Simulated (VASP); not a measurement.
# EuS (Fm-3m) in VASP: notebook

One crystal, EuS, is run at these levels: PBEsol+D4, PBEsol+rVV10, RPBE+D4; tasks: relaxation of cell and atoms.

Everything below comes from runs of VASP 6.6.1. Logs are shortened: lines on timing, memory, paths and dates and some standing lists are left out, and cuts for length are marked.

## Step 1: The structure

Symmetry: Fm-3m, No. 225, cubic system. Conventional cell: a = 5.957 Å, b = 5.957 Å, c = 5.957 Å, α = 90.00°, β = 90.00°, γ = 90.00°. Eu (site symmetry m-3m) has 6 S at 2.98 Å as nearest neighbours. Around S (site symmetry m-3m) lie 6 Eu at 2.98 Å.

## Step 2: Relaxation of cell and atoms, PBEsol+D4, collinear spin, ferromagnetic start

INCAR

```
SYSTEM = EuS
PREC     = Accurate       ! precision mode
ENCUT    = 600            ! plane-wave cutoff, eV
EDIFF    = 1E-6           ! SCF threshold, eV
ISMEAR   = -1             ! smearing method
SIGMA    = 0.05           ! smearing width, eV
LREAL    = .FALSE.        ! projectors in reciprocal space
LASPH    = .TRUE.         ! aspherical terms in the spheres
NELM     = 100            ! most SCF steps
ALGO     = Normal         ! electronic algorithm
ISIF     = 3              ! what is computed and relaxed
LWAVE    = .FALSE.        ! write WAVECAR
LCHARG   = .FALSE.        ! write CHGCAR
ISPIN    = 2              ! spin polarisation
MAGMOM   = 7 0            ! initial moments
LORBIT   = 11             ! projections on sites
LMAXMIX  = 6              ! l up to which the mixer works
GGA      = PS             ! functional
IVDW     = 13             ! dispersion correction
IBRION   = 2              ! ionic algorithm
NSW      = 40             ! ionic steps
EDIFFG   = -0.02          ! ionic threshold
```

KPOINTS

```
Automatic mesh
0
G
  8 8 8
  0 0 0
```

POSCAR

```
EuS
1.0
    0.0000000000      2.9785000000      2.9785000000
    2.9785000000      0.0000000000      2.9785000000
    2.9785000000      2.9785000000      0.0000000000
Eu S
1 1
Direct
    0.0000000000      0.0000000000      0.0000000000
    0.5000000000      0.5000000000      0.5000000000
```

Potentials or basis: VASP PAW PBE potentials, release 64 (Eu, S).

On the command line:

```console
> cat potpaw_PBE.64/Eu/POTCAR potpaw_PBE.64/S/POTCAR > POTCAR
> mpirun -np 1 vasp_std > vasp.out
```

OUTCAR:

```text
SYSTEM = EuS
   PREC = Accurate
   ENCUT = 600
   EDIFF = 1E-6
   ISMEAR = -1
   LREAL = .FALSE.
   LASPH = .TRUE.
   NELM = 100
   ISIF = 3
   ISPIN = 2
   LORBIT = 11
   GGA = PS
   IVDW = 13
   IBRION = 2
   NSW = 40
   EDIFFG = -0.02

 ion  position               nearest neighbor table
   1  0.000  0.000  0.000-   2 2.98   2 2.98   2 2.98   2 2.98   2 2.98   2 2.98
   2  0.500  0.500  0.500-   1 2.98   1 2.98   1 2.98   1 2.98   1 2.98   1 2.98

  LATTYP: Found a face centered cubic cell.
 ALAT       =     5.9570000000

  Lattice vectors:

 A1 = (   0.0000000000,   2.9785000000,   2.9785000000)
 A2 = (   2.9785000000,   0.0000000000,   2.9785000000)
 A3 = (   2.9785000000,   2.9785000000,   0.0000000000)

Analysis of symmetry for initial positions (statically):
=====================================================================
 Subroutine PRICEL returns:
 Original cell was already a primitive cell.

 Routine SETGRP: Setting up the symmetry group for a
 face centered cubic supercell.

 Subroutine GETGRP returns: Found 48 space group operations
 (whereof 48 operations were pure point group operations)
 out of a pool of 48 trial point group operations.

The static configuration has the point symmetry O_h .

Analysis of symmetry for dynamics (positions and initial velocities):
=====================================================================
 Subroutine PRICEL returns:
 Original cell was already a primitive cell.

 Routine SETGRP: Setting up the symmetry group for a
 face centered cubic supercell.

 Subroutine GETGRP returns: Found 48 space group operations
 (whereof 48 operations were pure point group operations)
 out of a pool of 48 trial point group operations.

The dynamic configuration has the point symmetry O_h .

Analysis of structural, dynamic, and magnetic symmetry:
=====================================================================
 Subroutine PRICEL returns:
 Original cell was already a primitive cell.

 Routine SETGRP: Setting up the symmetry group for a
 face centered cubic supercell.

 Subroutine GETGRP returns: Found 48 space group operations
 (whereof 48 operations were pure point group operations)
 out of a pool of 48 trial point group operations.

The overall configuration has the point symmetry O_h .

 Subroutine INISYM returns: Found 48 space group operations
 (whereof 48 operations are pure point group operations),
 and found     1 'primitive' translations

----------------------------------------------------------------------------------------

                                     Primitive cell

  volume of cell :      52.8473

  direct lattice vectors                    reciprocal lattice vectors
     0.000000000  2.978500000  2.978500000    -0.167869733  0.167869733  0.167869733
     2.978500000  0.000000000  2.978500000     0.167869733 -0.167869733  0.167869733
     2.978500000  2.978500000  0.000000000     0.167869733  0.167869733 -0.167869733

  length of vectors
     4.212235096  4.212235096  4.212235096     0.290758907  0.290758907  0.290758907

  position of ions in fractional coordinates (direct lattice)
     0.000000000  0.000000000  0.000000000
     0.500000000  0.500000000  0.500000000

  ion indices of the primitive-cell ions
   primitive index   ion index
                 1           1
                 2           2

----------------------------------------------------------------------------------------

 KPOINTS: Automatic mesh

Automatic generation of k-mesh.
 Grid dimensions read from file:
 generate k-points for:    8    8    8

 Generating k-lattice:

  Cartesian coordinates                     Fractional coordinates (reciprocal lattice)
    -0.020983717  0.020983717  0.020983717     0.125000000  0.000000000  0.000000000
     0.020983717 -0.020983717  0.020983717     0.000000000  0.125000000  0.000000000
     0.020983717  0.020983717 -0.020983717     0.000000000  0.000000000  0.125000000

  Length of vectors
     0.036344863  0.036344863  0.036344863

  Shift w.r.t. Gamma in fractional coordinates (k-lattice)
     0.000000000  0.000000000  0.000000000

 Subroutine IBZKPT returns following result:
 ===========================================

 Found     29 irreducible k-points:

 Following reciprocal coordinates:
            Coordinates               Weight
  0.000000  0.000000  0.000000      1.000000
  0.125000  0.000000  0.000000      8.000000
  0.250000  0.000000  0.000000      8.000000
  0.375000  0.000000  0.000000      8.000000
  0.500000  0.000000  0.000000      4.000000
  0.125000  0.125000  0.000000      6.000000
[... 16 lines left out ...]
  0.500000  0.250000  0.125000     48.000000
 -0.375000  0.250000  0.125000     24.000000
 [... further k-points ...]
   k-points           NKPTS =     29   k-points in BZ     NKDIM =     29   number of bands    NBANDS=     19
   number of dos      NEDOS =    301   number of ions     NIONS =      2
   total plane-waves  NPLWV =  46656
   dimension x,y,z NGX =    36 NGY =   36 NGZ =   36
   dimension x,y,z NGXF=    72 NGYF=   72 NGZF=   72
   ions per type =               1   1
   NGX,Y,Z   is equivalent  to a cutoff of  14.21, 14.21, 14.21 a.u.
   NGXF,Y,Z  is equivalent  to a cutoff of  28.42, 28.42, 28.42 a.u.
 SYSTEM =  EuS
   PREC   = accura    normal or accurate (medium, high low for compatibility)
   ISTART =      0    job   : 0-new  1-cont  2-samecut
   ICHARG =      2    charge: 1-file 2-atom 10-const
   ISPIN  =      2    spin polarized calculation?
   LNONCOLLINEAR =      F non collinear calculations
   LSORBIT =      F    spin-orbit coupling
   LASPH  =      T    aspherical Exc in radial PAW
   ENCUT  =  600.0 eV  44.10 Ry    6.64 a.u.   8.41  8.41  8.41*2*pi/ulx,y,z
   NELM   =    100;   NELMIN=  2; NELMDL= -5     # of ELM steps
   EDIFF  = 0.1E-05   stopping-criterion for ELM
   LREAL  =      F    real-space projection
   EDIFFG = -.2E-01   stopping-criterion for IOM
   NSW    =     40    number of steps for IOM
   IBRION =      2    ionic relax: 0-MD 1-quasi-New 2-CG
   NFREE  =      1    steps in history (QN), initial steepest desc. (CG)
   ISIF   =      3    stress and relaxation
   ISYM   =      2    0-nonsym 1-usesym 2-fastsym
   POTIM  = 0.5000    time-step for ionic-motion
   TEBEG  =    0.0;   TEEND  =   0.0 temperature during run
   PSTRESS=    0.0 pullay stress
   NELECT =      23.0000    total number of electrons
   NUPDOWN=      -1.0000    fix difference up-down
   EMIN   =  10.00;   EMAX   =-10.00  energy-range for DOS
   EFERMI =   0.00;   METHOD = LEGACY
   ISMEAR =    -1;   SIGMA  =   0.05  broadening in eV -4-tet -1-fermi 0-gaus
   EFERMI_NEDOS =   21; number of points for ismear=-14 and -15
   IALGO  =     38    algorithm
   IMIX   =      4    mixing-type and parameters
     AMIX     =   0.40;   BMIX     =  1.00
     AMIX_MAG =   1.60;   BMIX_MAG =  1.00
  volume/ion in A,a.u.               =      26.42       178.32
  Fermi-wavevector in a.u.,A,eV,Ry     =   1.240633  2.344456 20.941667  1.539169
  Thomas-Fermi vector in A             =   2.375065
   LORBIT       =     11    0 simple, 1 ext, 2 COOP (PROOUT), +10 PAW based schemes
   GGA     = PS    functional components
   LHFCALC =     F    Hartree Fock is set to
   AEXX    =    0.0000 exact exchange contribution
   IVDW    =    13    specifies the selected vdW correction
   LEPSILON=     F    determine dielectric tensor
   LRPA    =     F    only Hartree local field effects (RPA)
 conjugate gradient relaxation of ions
 spin polarized calculation
  energy-cutoff  :      600.00
  volume of cell :       52.85
 maximum number of plane-waves:      1807
 NGX is ok and might be reduce to    36
   NGX = 17   NGY = 17   NGZ = 17

--------------------------------------- Ionic step        1  -------------------------------------------

 number of electron      22.9999997 magnetization       6.9718024

 Free energy of the ion-electron system (eV)
  ---------------------------------------------------
  ext. energy  EPLUGINS =         0.00000000
  ---------------------------------------------------
  free energy    TOTEN  =       -20.47654112 eV

  energy without entropy =      -20.46472433  energy(sigma->0) =      -20.47063273

 E-fermi :   4.1471     XC(G=0):  -9.8332

 val. band max:        4.1127172630   @ k =   0.3750   0.3750   0.0000
 cond. band min:       4.1954661074   @ k =   0.0000   0.0000   0.0000
 fundamental gap:      0.0827488444
 Fermi energy:         4.1471494492

 spin component 1

 k-point     1 :       0.0000    0.0000    0.0000
  band No.  band energies     occupation
      1     -37.3573      1.00000
      2     -16.0613      1.00000
      3     -16.0613      1.00000
      4     -16.0613      1.00000
      5      -9.2850      1.00000
      6       1.4052      1.00000
[... 11 lines left out ...]
     18       5.1574      0.00000
     19       5.1575      0.00000

 k-point     2 :       0.1250    0.0000    0.0000
  band No.  band energies     occupation
      1     -37.3554      1.00000
      2     -16.1132      1.00000
      3     -16.0650      1.00000
      4     -16.0650      1.00000
      5      -9.1647      1.00000
      6       0.8361      1.00000
[... 1086 lines left out ...]
 VOLUME and BASIS-vectors are now :
 -----------------------------------------------------------------------------
  energy-cutoff  :      600.00
  volume of cell :       44.73
      direct lattice vectors                 reciprocal lattice vectors
    -0.000000000  2.817377536  2.817377536    -0.177470003  0.177470003  0.177470003
     2.817377536  0.000000000  2.817377536     0.177470003 -0.177470003  0.177470003
     2.817377536  2.817377536  0.000000000     0.177470003  0.177470003 -0.177470003

 POSITION                                       TOTAL-FORCE (eV/Angst)
 -----------------------------------------------------------------------------------
      2.81738      2.81738      0.00000         0.000000     -0.000000     -0.000000
      2.81738      2.81738      2.81738        -0.000000      0.000000      0.000000
 -----------------------------------------------------------------------------------
    total drift:                                0.000000      0.000000      0.000000

  FREE ENERGIE OF THE ION-ELECTRON SYSTEM (eV)
  ---------------------------------------------------
  free  energy   TOTEN  =       -20.9855591994 eV

  energy  without entropy=      -20.9724255994  energy(sigma->0) =      -20.97899240

--------------------------------------- Ionic step        3  -------------------------------------------

 number of electron      22.9999999 magnetization      -6.8869901

 Free energy of the ion-electron system (eV)
  ---------------------------------------------------
  ext. energy  EPLUGINS =         0.00000000
  ---------------------------------------------------
  free energy    TOTEN  =       -20.59383896 eV

  energy without entropy =      -20.57998404  energy(sigma->0) =      -20.58691150

 E-fermi :   4.9896     XC(G=0): -10.5504

 val. band max:        4.9665668649   @ k =   0.5000   0.5000   0.0000
 cond. band min:       5.0172750678   @ k =   0.1250   0.1250   0.0000
 fundamental gap:      0.0507082028
 Fermi energy:         4.9895999418

 spin component 1

 k-point     1 :       0.0000    0.0000    0.0000
  band No.  band energies     occupation
      1     -33.3089      1.00000
      2     -12.7420      1.00000
      3     -12.7420      1.00000
      4     -12.7420      1.00000
      5      -8.7377      1.00000
      6       2.4648      1.00000
[... 11 lines left out ...]
     18       9.6732      0.00000
     19       9.6746      0.00000

 k-point     2 :       0.1250    0.0000    0.0000
  band No.  band energies     occupation
      1     -33.3035      1.00000
      2     -12.8996      1.00000
      3     -12.7487      1.00000
      4     -12.7487      1.00000
      5      -8.5031      1.00000
      6       1.8466      1.00000
[... 1046 lines left out ...]
 VOLUME and BASIS-vectors are now :
 -----------------------------------------------------------------------------
  energy-cutoff  :      600.00
  volume of cell :       45.70
      direct lattice vectors                 reciprocal lattice vectors
    -0.000000000  2.837745380  2.837745380    -0.176196217  0.176196217  0.176196217
     2.837745380  0.000000000  2.837745380     0.176196217 -0.176196217  0.176196217
     2.837745380  2.837745380  0.000000000     0.176196217  0.176196217 -0.176196217

 POSITION                                       TOTAL-FORCE (eV/Angst)
 -----------------------------------------------------------------------------------
      0.00000      0.00000      0.00000         0.000000      0.000000      0.000000
      2.83775      2.83775      2.83775        -0.000000      0.000000     -0.000000
 -----------------------------------------------------------------------------------
    total drift:                               -0.000000      0.000000      0.000000

  FREE ENERGIE OF THE ION-ELECTRON SYSTEM (eV)
  ---------------------------------------------------
  free  energy   TOTEN  =       -20.9901121792 eV

  energy  without entropy=      -20.9762572620  energy(sigma->0) =      -20.98318472

 reached required accuracy - stopping structural energy minimisation

 total charge

# of ion       s       p       d       f       tot
--------------------------------------------------
    1        2.030   5.731   0.424   6.566  14.752
    2        1.313   2.444   0.000   0.000   3.757
--------------------------------------------------
tot          3.344   8.175   0.424   6.566  18.509

 magnetization (x)

# of ion       s       p       d       f       tot
--------------------------------------------------
    1        0.011   0.097  -0.109  -6.518  -6.519
    2        0.009   0.070   0.000   0.000   0.079
--------------------------------------------------
tot          0.020   0.167  -0.109  -6.518  -6.440
```

It took 4 min on 1 thread of Intel Xeon Platinum 8488C (Sapphire Rapids), shared host; peak memory 0.29 GiB.

What came out:

```
Free energy                                           : -20.9901 eV
Relaxed volume                                        : 22.85 Å³/atom
Relaxed cell                                          : a = 4.013 Å, b = 4.013 Å, c = 4.013 Å, α = 60.00°, β = 60.00°, γ = 60.00°
Space group after relaxing (to 0.05 Å)                : Fm-3m (No. 225)
Energy gained by relaxing                             : 85.6 meV/atom
Ionic steps                                           : 3
Pressure after relaxing                               : 0.0 GPa
Band gap on the k mesh                                : none (metal or under the smearing width)
Net moment                                            : -6.89 μB per cell
Site moments                                          : Eu -6.52; S +0.08 μB
Valence electrons inside the program's atomic spheres : Eu 14.75; S 3.76
Dispersion energy per atom                            : -0.198 eV
```

The path:
```tsv
step	energy change (eV)	largest force (eV/Å)	pressure (GPa)	volume (Å³)
1	0.0000	0.0000	-6.80	52.85
2	-0.1667	0.0000	1.46	44.73
3	-0.1712	0.0000	-0.02	45.70
```

Final structure:
```xyz
2
Lattice="0.0000 2.8377 2.8377 2.8377 0.0000 2.8377 2.8377 2.8377 0.0000" Properties=species:S:1:pos:R:3 pbc="T T T"
Eu    0.0000    0.0000    0.0000
S     2.8377    2.8377    2.8377
```

Levels at points of the mesh, in eV from the Fermi level:
Spin up:
```csv
k point,band 5,band 6,band 7,band 8,band 9,band 10,band 11,band 12
"(0.00, 0.00, 0.00)",-13.73,-2.52,-2.52,-2.52,1.69,1.69,1.69,2.26
"(0.50, 0.00, 0.00)",-12.24,-5.53,-3.99,-3.99,2.86,3.90,3.90,4.25
"(0.50, 0.50, 0.00)",-13.32,-3.62,-2.83,-2.83,-0.59,4.09,4.16,4.17
```
Spin down:
```csv
k point,band 11,band 12,band 13,band 14,band 15,band 16,band 17,band 18,band 19
"(0.00, 0.00, 0.00)",-0.27,-0.27,0.20,0.20,0.20,0.93,0.93,0.93,1.94
"(0.50, 0.00, 0.00)",-0.45,-0.34,-0.34,-0.28,-0.27,3.37,3.72,4.09,4.09
"(0.50, 0.50, 0.00)",-0.38,-0.35,-0.35,-0.29,-0.02,-0.02,3.30,4.05,5.33
```

Caveat: the PAW data sets were made with another functional, which shifts forces and pressure a little; spin-orbit coupling is left out, which moves the levels of the heavy elements; the volume moved by -14 % from the deposited cell, more than functionals usually miss; a cell with one magnetic atom can't hold antiferromagnetic order, which such compounds often take; without U or exact exchange the f levels are misplaced, which can close gaps and shift moments and volumes; pairwise dispersion overbinds metals, which lowers pressure and volume. With open d or f shells a metallic result of PBEsol can be an artefact of self-interaction; +U or a hybrid may open a gap.

[end of part 1 of 2]
